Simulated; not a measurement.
Crystal: NbC (Niobocarbide).

```
CELL_PARAMETERS angstrom
0.00000 2.23455 2.23455
2.23455 0.00000 2.23455
2.23455 2.23455 0.00000
ATOMIC_POSITIONS crystal
Nb 0.00000 0.00000 0.00000
C 0.50000 0.50000 0.50000
```

Base run:

- Program: an electronic-structure code
- Functional: LDA
- Potentials or basis: built-in PAW
- Cutoff: 420 eV (not typed: the program's choice for these potentials)
- k mesh: 10 × 10 × 10
- Occupations: fermi-dirac, width 0.05 eV
- Spin: no spin polarisation

Its results: band gap on the k mesh none (metal or under the smearing width); pressure -9.0 GPa.

The run is repeated on the same cell with these changes: functional from LDA to PBE. What comes out?

Band gap on the k mesh none (metal or under the smearing width); pressure 3.2 GPa.

PBE binds less tightly than LDA, so the same cell stands under more pressure.

Caveats: the PAW data sets come from PBE, with cores solved anew for the run's functional, which leaves a small shift of forces and pressure (some runs).

Wall times with 2 atoms in the input: PBE band structure, 0.99 s; LDA band structure, 1.2 s. They ran on 2 threads of Arm Neoverse V2. Each time covers all that its run computed. The hosts were shared, so the times are rough. The program was a development build.
